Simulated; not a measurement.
The system is Nb2AlC.

```
Nb Al C
1.0
     3.12257    0.00000    0.00000
    -1.56128    2.70422    0.00000
     0.00000    0.00000   13.93807
Nb Al C
4 2 2
Direct
  0.33333 0.66667 0.41025
  0.66667 0.33333 0.91025
  0.66667 0.33333 0.58975
  0.33333 0.66667 0.08975
  0.66667 0.33333 0.25000
  0.33333 0.66667 0.75000
  0.00000 0.00000 0.50000
  0.00000 0.00000 0.00000
```

The cell is a database's computed one.

Base run:

- Program: an electronic-structure code
- Functional: PBEsol
- Potentials or basis: built-in PAW
- Cutoff: 420 eV
- Density cutoff: 1680 eV
- k mesh: 10 × 10 × 2
- Occupations: fermi-dirac, width 0.05 eV
- Spin: no spin polarisation

Its results: band gap on the k mesh none (metal or under the smearing width); pressure -6.1 GPa; largest force 0.732 eV/Å.

Q: The run is repeated on the same cell with these changes: functional from PBEsol to LDA. What comes out?

A: Band gap on the k mesh none (metal or under the smearing width); pressure -9.6 GPa; largest force 0.847 eV/Å.

LDA binds more tightly than PBEsol, so the same cell stands under less pressure.

Caveats: the PAW data sets come from PBE, with cores solved anew for the run's functional, which leaves a small shift of forces and pressure.

Not every run made on this cell is shown here.

Wall times with 8 atoms in the input: PBEsol single point, 5.4 s on 4 threads of Intel Xeon at 2.5 GHz (Skylake/Cascade Lake); LDA band structure, 23 s on 4 threads of AMD EPYC (Zen 3). Each time covers all that its run computed. The hosts were shared with other jobs. The program was a development build.
